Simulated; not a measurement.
NiO2: the effect of functional

The system is NiO2.

```
CELL_PARAMETERS angstrom
2.76096 0.00000 0.00000
-1.38048 2.39106 0.00000
0.00000 0.00000 4.55586
ATOMIC_POSITIONS crystal
Ni 0.00000 0.00000 0.50000
O 0.33333 0.66667 0.29396
O 0.66667 0.33333 0.70604
```

The cell comes from a database or a generator and needn't be the stable form of this composition.

The cell isn't the ideal one: volume scaled by 0.96.

Alike in all runs:

| Item | Value |
| --- | --- |
| Program | unnamed code |
| Task | single point |
| Potentials or basis | all-electron LAPW, scalar-relativistic |
| Cutoff | 453 eV (chosen from the basis error) |
| Basis error allowed | 0.002 eV/atom |
| k mesh | 11 × 11 × 6 |
| Occupations | fermi-dirac, width 0.05 eV |
| Spin | collinear spin, ferromagnetic start |
| Starting moments | [1.0, 0.0, 0.0] μB |

```tsv
functional	gap on the mesh (eV)	pressure (GPa)	largest force (eV/Å)
LDA	0.87	-3.1	0.30
PBEsol	?	?	?
r2SCAN	1.45	3.3	0.16
```

What does the run with functional PBEsol give?

gap on the mesh 0.94 eV; pressure 3.7 GPa; largest force 0.09 eV/Å.

Caveats: an odd mesh through Γ misses points on the zone boundary, where band edges often lie; the starting moments weren't kept.

Wall time of the runs with 3 atoms in the input: PBEsol single point, 30 s; LDA single point, 32 s; r2SCAN single point, 44 s. They ran on 4 threads of Intel Xeon at 2.7 GHz. This isn't a like-for-like benchmark. The hosts were shared, and the program was a development build.
